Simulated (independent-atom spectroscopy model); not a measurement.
## CeBPd₃: microprobe k-ratios

Material: CeBPd₃, density 10.5 g/cm³ (from a cell in the Crystallography Open Database). k-ratios are calculated against notional pure-element standards by Monte Carlo with 8000 tracks; absorption is included, secondary fluorescence is not, and H to Be give no line. Absorption of lines under 1 keV comes from tables that are poor there, so their k-ratios are uncertain by tens of per cent; lines near an edge of the matrix are ill-defined too.

Beam 20 keV at normal incidence, take-off angle 52.5°.

```csv
line,mass share (%),k-ratio,k / mass fraction,escaping fraction,mean depth (nm)
Ce Lα,29.8,0.260,0.87,0.84,230
B Kα,2.3,0.0350,1.52,0.23,300
Pd Lα,67.9,0.649,0.96,0.80,260
```

Run: 2.8 s of CPU time on 1 thread of Intel(R) Xeon(R) Processor @ 2.60GHz (shared host), peak memory 0.87 GiB. The time includes the standards where they had not yet been cached.
